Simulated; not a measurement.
# SnSe2 (P-3m1): further runs, part 2 of 2

The steps go on from the part before.

## (3) Relaxation of cell and atoms, PBE+D3(BJ)

input.yaml reads:

```yaml
crystal:
  lattice:
    - [3.811, 0.0, 0.0]
    - [-1.9055, 3.3004228138, 0.0]
    - [0.0, 0.0, 6.136]
  atoms:
    - { symbol: Sn, position: [0.0, 0.0, 0.0] }
    - { symbol: Se, position: [0.6666666667, 0.3333333333, 0.751] }
    - { symbol: Se, position: [0.3333333333, 0.6666666667, 0.249] }
hamiltonian:
  xc: pbe
  pseudopotentials: { kind: paw }
  dispersion: d3bj
kpoints:
  mp_grid: { grid: [8, 8, 5] }
scf:
  occupations: { method: fermi_dirac, width: 0.05 }
output:
  forces: true
  stress: true
  write_density: true
  write_potential: true
  elf: true
  volumetric_format: npy
relax:
  f_tol: 0.01
  max_steps: 40
  cell: { stress_tol: 0.05 }
```

Potentials or basis: built-in PAW.

Started as:

```sh
> dft run input.yaml --threads 2 --pin off --max-ram 5632MiB --backend cpu --events-out ev --progress --plain --runs-dir out
```

The log of the run:

```text
Warning: RAYON_NUM_THREADS=2 ignored (pool sized by the plan → 2); use --threads N
Engine: dft, x86_64-unknown-linux-gnu
Pseudopotentials: kind: paw
Pseudopotential: Sn, paw, valence charge 14, recommended cutoff 420 eV (normal), Sn.paw
Pseudopotential: Se, paw, valence charge 16, recommended cutoff 420 eV (normal), Se.paw
Functional definition: PBE
  parameter kappa = 0.804
  parameter beta = 0.06672455060314922
  exchange = pbe_x(kappa = kappa, mu = beta*pi^2/3)
  correlation = pbe_c(beta = beta)
[... 118 lines left out ...]
  k-point 1: bands = ["-38.6132", "-38.6132", "-38.6132", "-38.6132", "-38.5930", "-38.5930", "-38.5924", "-38.5924", "-38.5848", "-38.5847", "-13.0179", "-13.0179", "-12.9846", "-12.9732", "-12.9732", "-5.4792", "-4.0269", "2.2164", "7.2420", "7.5746", "7.5746", "7.9422", "7.9422", "9.8978", "11.2929", "12.7273", "12.7273", "16.3453"]
  k-point 2: bands = ["-38.6132", "-38.6132", "-38.6132", "-38.6132", "-38.5929", "-38.5929", "-38.5926", "-38.5926", "-38.5848", "-38.5847", "-13.0179", "-13.0179", "-12.9845", "-12.9732", "-12.9732", "-5.3066", "-4.3240", "2.8580", "6.1345", "7.5033", "7.5033", "8.0663", "8.0663", "10.6319", "11.2052", "12.5195", "12.5195", "15.8442"]
  k-point 39: bands = ["-38.6130", "-38.6129", "-38.6128", "-38.6127", "-38.5931", "-38.5929", "-38.5928", "-38.5926", "-38.5844", "-38.5844", "-13.0433", "-13.0196", "-12.9810", "-12.9669", "-12.9549", "-3.6711", "-3.5364", "1.0690", "3.8970", "4.2937", "4.9140", "7.6192", "7.9133", "10.2745", "12.6769", "12.9419", "14.1741", "15.7283"]
--- Relaxed structure (5 steps of the walk, 4 accepted, 1 SCFs on fresh bases) ---
  F+E_penalty+E_count = -16964.42091023 eV   max|allowed force component| = 5.195e-3 eV/Å   (the final SCF, on the basis selected at the relaxed cell)
  cell:  # Å, volume = 76.8026 Å³
    - [3.839064212941543, 3.677676519225676e-33, -5.861229634035392e-18]
    - [-1.9195321064707715, 3.3247271351670875, 2.9306148170176972e-18]
    - [-9.4370257241049e-18, -4.533525210657623e-33, 6.0172013080850775]
  atoms:
    - { symbol: Sn, position: [2.4905766390212815e-35, 3.3229382084959464e-35, -1.1779684620659543e-20] }
    - { symbol: Se, position: [0.6666666666666665, 0.3333333333333333, 0.735234953451625] }
    - { symbol: Se, position: [0.3333333333333333, 0.6666666666666666, 0.2647650465483749] }
```

rho_z.tsv:

```text
# z_ang	rho[e/angstrom^3]
# format = dft-planar-average/11
# lattice	3.839064213	0.000000000	-0.000000000
# lattice	-1.919532106	3.324727135	0.000000000
# lattice	-0.000000000	-0.000000000	6.017201308
# sites	3
# site	50	0.000000000	0.000000000	-0.000000000
# site	34	1.919532106	1.108242378	4.424056724
# site	34	0.000000000	2.216484757	1.593144584
0.000000	1.051214e0
0.133716	9.845976e-1
0.267431	8.182679e-1
0.401147	6.253698e-1
0.534862	4.695526e-1
0.668578	3.760511e-1
[... 37 lines left out ...]
5.749770	8.182679e-1
5.883486	9.845976e-1
```

v_z.tsv:

```text
# z_ang	v_es[eV]	v_tot[eV]
# format = dft-planar-average/11
# xc	pbe
# density_cutoff_ev	1680
# datasets	Sn=:simpson_from_first_knot:soft	Se=:simpson_from_first_knot:soft
# lattice	3.839064213	0.000000000	-0.000000000
# lattice	-1.919532106	3.324727135	0.000000000
# lattice	-0.000000000	-0.000000000	6.017201308
# sites	3
# site	50	0.000000000	0.000000000	-0.000000000
# site	34	1.919532106	1.108242378	4.424056724
# site	34	0.000000000	2.216484757	1.593144584
0.000000	7.398702e0	-5.018447e0
0.133716	7.112233e0	-5.182410e0
0.267431	6.379490e0	-5.579785e0
0.401147	5.504977e0	-5.995192e0
0.534862	4.811171e0	-6.223665e0
0.668578	4.373605e0	-6.302251e0
[... 37 lines left out ...]
5.749770	6.379490e0	-5.579785e0
5.883486	7.112233e0	-5.182410e0
```

Run time: 40 s. Hardware: 2 threads of Intel Xeon at 2.50GHz (Skylake/Cascade Lake), shared host; peak memory 0.44 GiB.

What came out:

```
Free energy                            : -16964.4209 eV
Relaxed volume                         : 25.60 Å³/atom
Relaxed cell                           : a = 3.839 Å, b = 3.839 Å, c = 6.017 Å, α = 90.00°, β = 90.00°, γ = 120.00°
Space group after relaxing (to 0.05 Å) : P-3m1 (No. 164)
Energy gained by relaxing              : 21.6 meV/atom
Ionic steps                            : 5
Pressure after relaxing                : 0.0 GPa
Largest force after relaxing           : 0.005 eV/Å
Band gap on the k mesh                 : 0.54 eV, indirect (least direct gap 0.84 eV)
```

Forces in eV/Å, atoms in the order of the input:
```
Sn   0.000  0.000  0.000
Se   0.000  0.000 -0.005
Se   0.000  0.000  0.005
```

Step by step:
| step | energy change (eV) | largest force (eV/Å) | volume (Å³) |
| --- | --- | --- | --- |
| 1 | 0.0000 | 0.7995 | 77.18 |
| 2 | -0.0630 | 0.0942 | 77.44 |
| 3 | -0.0647 | 0.0108 | 76.91 |
| 4 | -0.0649 | 0.0052 | 76.80 |
| 5 | -0.0648 | 0.0052 | 76.80 |

Final structure:
```
Sn Se
1.0
     3.83906    0.00000    0.00000
    -1.91953    3.32473    0.00000
     0.00000    0.00000    6.01720
Sn Se
1 2
Direct
  0.00000 0.00000 0.00000
  0.66667 0.33333 0.73523
  0.33333 0.66667 0.26477
```

Levels at points of the mesh, in eV from the valence-band top:
```csv
k point,band 19,band 20,band 21,band 22,band 23,band 24,band 25,band 26,band 27,band 28
"(0.00, 0.00, 0.00)",-0.68,-0.68,-0.51,-0.51,-0.09,0.75,2.96,4.52,4.52,8.11
"(0.00, -0.50, 0.00)",-4.32,-3.20,-2.63,-1.63,-0.35,1.14,3.54,4.94,5.06,6.86
```

Caveat: odd divisions of the mesh miss points on the zone boundary, where band edges often lie, so the gap on the mesh can be too wide; the plane-wave basis is chosen anew once the cell has moved, so the energies of steps on either side of that aren't comparable; spin-orbit coupling is left out, which moves the levels of the heavy elements.

## (4) Relaxation of cell and atoms, PBE+D4

Changes to input.yaml since step 3:

```diff
@@ -12,3 +12,3 @@
   pseudopotentials: { kind: paw }
-  dispersion: d3bj
+  dispersion: d4
 kpoints:
```

Started as:

```sh
> dft run input.yaml --threads 2 --pin off --max-ram 5632MiB --backend cpu --events-out ev --progress --plain --runs-dir out
```

It took 45 s on 2 threads of Intel Xeon at 2.50GHz (Skylake/Cascade Lake), shared host; peak memory 0.44 GiB.

It converged, with:

```
Free energy                            : -16964.5272 eV
Relaxed volume                         : 25.55 Å³/atom
Relaxed cell                           : a = 3.837 Å, b = 3.837 Å, c = 6.012 Å, α = 90.00°, β = 90.00°, γ = 120.00°
Space group after relaxing (to 0.05 Å) : P-3m1 (No. 164)
Energy gained by relaxing              : 21.5 meV/atom
Ionic steps                            : 5
Pressure after relaxing                : 0.0 GPa
Largest force after relaxing           : 0.006 eV/Å
Band gap on the k mesh                 : 0.54 eV, indirect (least direct gap 0.84 eV)
```

Forces on the atoms (eV/Å):
```
Sn   0.000  0.000  0.000
Se   0.000  0.000 -0.006
Se   0.000  0.000  0.006
```

Step by step:
```csv
step,energy change (eV),largest force (eV/Å),volume (Å³)
1,0.0000,0.7991,77.18
2,-0.0627,0.0896,77.35
3,-0.0644,0.0101,76.77
4,-0.0646,0.0062,76.66
5,-0.0645,0.0062,76.66
```

Final structure:
```
Sn Se
1.0
     3.83721    0.00000    0.00000
    -1.91860    3.32312    0.00000
     0.00000    0.00000    6.01205
Sn Se
1 2
Direct
  0.00000 0.00000 0.00000
  0.66667 0.33333 0.73498
  0.33333 0.66667 0.26502
```

Levels at points of the mesh, in eV from the valence-band top:
```tsv
k point	band 21	band 22	band 23	band 24	band 25	band 26
(0.00, 0.00, 0.00)	-0.52	-0.52	-0.09	0.75	2.96	4.52
(0.00, -0.50, 0.00)	-2.63	-1.65	-0.35	1.14	3.54	4.94
```

Caveat: odd divisions of the mesh miss points on the zone boundary, where band edges often lie, so the gap on the mesh can be too wide; the plane-wave basis is chosen anew once the cell has moved, so the energies of steps on either side of that aren't comparable; spin-orbit coupling is left out, which moves the levels of the heavy elements. A k mesh can miss the band edges.

## (5) Single point, PBE

input.yaml reads:

```yaml
crystal:
  lattice:
    - [3.811, 0.0, 0.0]
    - [-1.9055, 3.3004228138, 0.0]
    - [0.0, 0.0, 6.136]
  atoms:
    - { symbol: Sn, position: [0.0, 0.0, 0.0] }
    - { symbol: Se, position: [0.6666666667, 0.3333333333, 0.751] }
    - { symbol: Se, position: [0.3333333333, 0.6666666667, 0.249] }
hamiltonian:
  xc: pbe
  pseudopotentials: { kind: paw }
kpoints:
  mp_grid: { grid: [8, 8, 5] }
scf:
  occupations: { method: gaussian, width: 0.016 }
output:
  forces: true
  stress: true
  eigenvalues: true
```

Started as:

```sh
> dft run input.yaml --threads 2 --pin off --max-ram 5632MiB --backend cpu --events-out ev --progress --plain --runs-dir out
```

Run time: 5.9 s. Hardware: 2 threads of Intel Xeon at 2.50GHz (Skylake/Cascade Lake), shared host; peak memory 0.41 GiB.

It converged, with:

* Free energy: -16963.2730 eV
* Pressure: 5.5 GPa
* Largest force: 0.787 eV/Å
* Band gap on the k mesh: 0.81 eV, indirect (least direct gap 1.10 eV)

Forces in eV/Å, atoms in the order of the input:
```
Sn   0.000  0.000  0.000
Se   0.000  0.000 -0.787
Se   0.000  0.000  0.787
```

Stress tensor (GPa, compression positive):
```
5.04 0.00 0.00
0.00 5.04 0.00
0.00 0.00 6.53
```

Levels at points of the mesh, in eV from the valence-band top:
| k point | band 19 | band 20 | band 21 | band 22 | band 23 | band 24 | band 25 | band 26 | band 27 |
| --- | --- | --- | --- | --- | --- | --- | --- | --- | --- |
| (0.00, 0.00, 0.00) | -0.70 | -0.70 | -0.39 | -0.39 | -0.01 | 1.10 | 2.95 | 4.65 | 4.65 |
| (0.00, -0.50, 0.00) | -4.48 | -2.91 | -2.68 | -1.20 | -0.31 | 1.16 | 3.80 | 5.46 | 5.49 |

Caveat: odd divisions of the mesh miss points on the zone boundary, where band edges often lie, so the gap on the mesh can be too wide; spin-orbit coupling is left out, which moves the levels of the heavy elements; this functional lacks dispersion, which binds the layers, so the pressure and a relaxed spacing across them are unreliable. A k mesh can miss the band edges.

## (6) Single point, PBE

Changes to input.yaml since step 5:

```diff
@@ -15,3 +15,3 @@
 scf:
-  occupations: { method: gaussian, width: 0.016 }
+  occupations: { method: gaussian, width: 0.017 }
 output:
@@ -20 +20,5 @@
   eigenvalues: true
+  write_density: true
+  write_potential: true
+  elf: true
+  volumetric_format: npy
```

Potentials or basis: built-in PAW.

Started as:

```sh
> dft run input.yaml --threads 2 --pin off --max-ram 5632MiB --backend cpu --events-out ev --progress --plain --runs-dir out
```

Run time: 7.2 s. Hardware: 2 threads of Intel Xeon at 2.50GHz (Skylake/Cascade Lake), shared host; peak memory 0.42 GiB.

Results (log left out):

* Free energy: -16963.2730 eV
* Pressure: 5.5 GPa
* Largest force: 0.787 eV/Å
* Band gap on the k mesh: 0.81 eV, indirect (least direct gap 1.10 eV)

Forces in eV/Å, atoms in the order of the input:
```
Sn   0.000  0.000  0.000
Se   0.000  0.000 -0.787
Se   0.000  0.000  0.787
```

Stress tensor (GPa, compression positive):
```
5.04 0.00 0.00
0.00 5.04 0.00
0.00 0.00 6.53
```

Levels at points of the mesh, in eV from the valence-band top:
```tsv
k point	band 20	band 21	band 22	band 23	band 24	band 25	band 26	band 27
(0.00, 0.00, 0.00)	-0.70	-0.39	-0.39	-0.01	1.10	2.95	4.65	4.65
(0.00, -0.50, 0.00)	-2.91	-2.68	-1.20	-0.31	1.16	3.80	5.46	5.49
```

Caveat: odd divisions of the mesh miss points on the zone boundary, where band edges often lie, so the gap on the mesh can be too wide; spin-orbit coupling is left out, which moves the levels of the heavy elements; this functional lacks dispersion, which binds the layers, so the pressure and a relaxed spacing across them are unreliable. A k mesh can miss the band edges.

## (7) Summary

| task | level | cell | smearing | gap on the mesh (eV) | pressure (GPa) | relaxed volume (Å³/atom) | largest force (eV/Å) |
| --- | --- | --- | --- | --- | --- | --- | --- |
| relaxation of cell and atoms | RPBE | relaxed | fermi-dirac 0.05 eV | 0.84 | 0.0 | 35.91 | - |
| relaxation of cell and atoms | PBE+D3(BJ) | relaxed | fermi-dirac 0.05 eV | 0.54 | 0.0 | 25.60 | 0.01 |
| relaxation of cell and atoms | PBE+D4 | relaxed | fermi-dirac 0.05 eV | 0.54 | 0.0 | 25.55 | 0.01 |
| single point | PBE | as given | gaussian 0.016 eV | 0.81 | 5.5 | - | 0.79 |
| single point | PBE | as given | gaussian 0.017 eV | 0.81 | 5.5 | - | 0.79 |

Alike in all rows: potentials or basis built-in PAW; no spin polarisation; k mesh 8 × 8 × 5; cutoff (eV) 420.

Caveats: odd divisions of the mesh miss points on the zone boundary, where band edges often lie, so the gap on the mesh can be too wide; spin-orbit coupling is left out, which moves the levels of the heavy elements; the plane-wave basis is chosen anew once the cell has moved, so the energies of steps on either side of that aren't comparable (some runs); this functional lacks dispersion, which binds the layers, so the pressure and a relaxed spacing across them are unreliable (some runs); the volume moved by over 15 % (some runs); this functional lacks dispersion, which binds the layers, so the pressure and a relaxed spacing across them are unreliable, and here the layers came unbound (some runs); the volume moved by +40 % from the deposited cell, more than functionals usually miss (some runs).

Absolute energies hang on the potentials; compare differences alone.
